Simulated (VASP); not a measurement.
# Self-consistent run: which electronic threshold (eV) is enough?

VASP 6.6.1, self-consistent run. Wanted: stress within 0.2 GPa.

Each entry is the loosest tested value from which on all tighter ones lie within half of the tolerance of the tightest run of that material's series.

| Material | Functional | Electronic threshold (eV) |
|---|---|---|
| Hf (I4/mmm) | revPBE | 1e-6 |
| Lu (I4/mmm) | PBEsol | 1e-6 |
| Hf (I4/mmm) | LDA | 1e-6 |
| CdTe (Imm2) | LDA | 1e-6 |
| KCl (I4mm) | PBEsol | 0.0001 |
| AlN (Imm2) | RPBE | 0.0001 |
| K (I4/mmm) | PBEsol | 0.0001 |
| SnO (Pmm2) | revPBE | 0.0001 |

Time and hardware: 8 timed runs behind this needed 6.4 to 93 min of wall time each (median 18 min), on 1 to 2 MPI ranks of various AMD EPYC and Intel Xeon processors. The hosts were shared with other jobs, which can slow a run.
